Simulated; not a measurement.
**Pressure coefficients of NaI**

```
CELL_PARAMETERS angstrom
0.00000 3.23640 3.23640
3.23640 0.00000 3.23640
3.23640 3.23640 0.00000
ATOMIC_POSITIONS crystal
Na 0.00000 0.00000 0.00000
I 0.50000 0.50000 0.50000
```

The cell is COD entry 9008681, as deposited and not checked against the literature; nothing was relaxed.

No spin–orbit coupling, which matters for the heavy atoms here.

Theory: DFT, PBE, all-electron LAPW, scalar-relativistic.

Numerical set-up: a Γ-centred 8×8×8 k mesh, Fermi–Dirac smearing of 0.02 eV, basis error target 1 meV/atom, no spin polarisation.

The cell is scaled evenly with fractional coordinates held. Semilocal gaps are too small, but their slopes carry over better.

```csv
V/V(cell),P (GPa),gap on the k mesh (eV)
0.9800,0.79,3.699
1.0000,0.43,3.644
1.0200,0.11,3.592
1.0600,-0.44,3.497
```

(1) From the rows at 0.9800 and 1.0200, what is the bulk modulus at the cell's volume?

(2) What are the gap's volume deformation potential and pressure coefficient?

(3) Predict the row at V/V(cell) = 0.9405. How far is a linear estimate of P off?

## Answers

(1) B = −ΔP/Δln V = −[(0.11) − (0.79)]/0.04001 = 17.0 GPa.

(2) dEg/dln V = (3.592 − 3.699)/0.04001 = -2.67 eV, and dEg/dP = −(dEg/dln V)/B = 157 meV/GPa: pressure widens the gap.

(3) P = 1.64 GPa, gap 3.817 eV. The linear estimate P(cell) − B ln(V/V(cell)) = 1.47 GPa misses by 0.17 GPa, since the modulus grows under compression.

Cost: 5 timed runs behind this (inputs of 2 atoms) needed 3.4 to 5.8 s of wall time each (median 3.6 s), on one thread (processor not recorded). The program was a development build.
